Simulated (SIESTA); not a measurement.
## TaCu2N2 in SIESTA: the effect of pseudo set

Slab: TaCu2N2, a slab with vacuum.

```xyz
5
Lattice="3.1360 0.0000 0.0000 -1.5680 2.7159 0.0000 0.0000 0.0000 20.8127" Properties=species:S:1:pos:R:3 pbc="T T T"
Cu    1.5680    0.9053    7.5000
N     1.5680    0.9053    9.5751
Ta    0.0000    0.0000   10.4063
N     0.0000    1.8106   11.2375
Cu    0.0000    1.8106   13.3127
```

Alike in all runs:

| Quantity | Value |
| --- | --- |
| Program | SIESTA 5.4.2 |
| Task | single point |
| Functional | PBE |
| Basis | DZP (energy shift 0.003 Ry; two zetas on semicore shells) |
| Grid cutoff | 800 Ry |
| Energy shift | 0.003 Ry |
| k mesh | 10 × 10 × 1 |
| Occupations | fermi-dirac, width 0.05 eV |
| Spin | no spin polarisation |

```csv
pseudo set,largest force (eV/Å),work function (eV)
PseudoDojo 0.4 standard,6.60,4.55
PseudoDojo 0.4 stringent,6.38,4.65
PseudoDojo 0.5 standard,6.60,4.55
SG15 1.2,6.17,3.95
SPMS 1.0,?,?
unnamed-code NC,6.49,4.56
```

What does the run with pseudo set SPMS 1.0 give?

Largest force 6.53 eV/Å; work function 4.21 eV.

Caveats: the run has no spin polarisation.

The runs don't all hold the same shells in valence.

Cost: 6 timed runs behind this (PBE single point; inputs of 5 atoms) took 86 s to 2.2 min of wall time each (median 1.8 min), on one thread of Arm Neoverse V1. Launch command: `siesta < TaCu2N2.fdf > TaCu2N2.out 2>&1`. The hosts were shared, so the times are rough.
